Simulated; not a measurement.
Clean, relaxed (111) surface of Ag, space group Fm-3m (No. 225) (top face towards +c; atoms held fixed, by place in the list: 1, 2, 3, 4):

```
Ag
1.0
     5.76066    0.00000    0.00000
    -2.88033    4.98888    0.00000
     0.00000    0.00000   21.70356
Ag
12
Direct
  0.33333 0.16667 0.39164
  0.33333 0.66667 0.39164
  0.83333 0.16667 0.39164
  0.83333 0.66667 0.39164
  0.66667 0.33333 0.50091
  0.66667 0.83333 0.50091
  0.16667 0.33333 0.50091
  0.16667 0.83333 0.50091
  0.00000 0.50000 0.61023
  0.00000 0.00000 0.61023
  0.50000 0.50000 0.61023
  0.50000 0.00000 0.61023
```

The calculation used an electronic-structure code, DFT PBE+D3(BJ), scalar-relativistic, plane waves, PAW. Cutoff 420 eV; k points 6×6×1 on the computed 12-atom cell (Γ-centred); Gaussian smearing, width 0.10 eV; no spin polarisation. The cell repeats along c with a dipole correction in the vacuum.

AlCH3 is adsorbed on the top face, one adsorbate per 28.7 Å², and relaxed from 2 starting sites (fractions of a and b). E_ads counts from the clean slab and the free adsorbate (spin-polarised where it has unpaired electrons); negative means bound. Heights count from the highest slab atom after relaxation. Δφ is the top face's. Δp counts per cell along +c. Bonded neighbours lie within 1.25 times the sum of covalent radii (1.35 for H) and, on that scale, within 12 % of the closest. With the adsorbate the cell is lengthened along c to keep the vacuum.

```csv
start,ends at,E_ads (eV),height (Å),shortest contact,Δφ (eV),Δp (e·Å),whole?
"top (Ag) at (0.50, 0.00)","(0.50, 0.00), 1 bonded neighbour (Ag)",-2.23,1.80,Al–Ag 2.31 Å,-1.01,+0.127,yes
"hollow (Ag-Ag-Ag) at (0.17, 0.33)","(0.17, 0.33), 3 bonded neighbours (Ag)",-2.77,1.70,Al–Ag 2.53 Å,-0.73,+0.089,yes
```

Among the sites tried, the lowest end comes from the hollow (Ag-Ag-Ag) at (0.17, 0.33) start; other sites may lie lower.

Each end is the local minimum or symmetric point that its start leads to. The slab is only 4.7 Å thick, so the energies aren't converged with thickness.

For at least one of the starts the bottom face's work function also shifts by over 0.1 eV: the slab is too thin to screen the adsorbate, so the work functions aren't converged with thickness.

Wall-clock times, where recorded: PBE+D3(BJ) cell relaxation, 3.1 s on 4 threads; PBE+D3(BJ) relaxation (4 runs, 5 to 17 atoms), 21 s to 2.3 min each on 1 to 4 threads. They ran on Arm Neoverse V1 or Intel Xeon Platinum 8375C (Ice Lake), where recorded. Launch command of the longest: `dft run input.yaml --threads 4 --pin off --max-ram 10240MiB --backend cpu --events-out ev --progress --plain --runs-dir out`. Each time covers all that its run computed. Some hosts were shared, and the program was a development build.
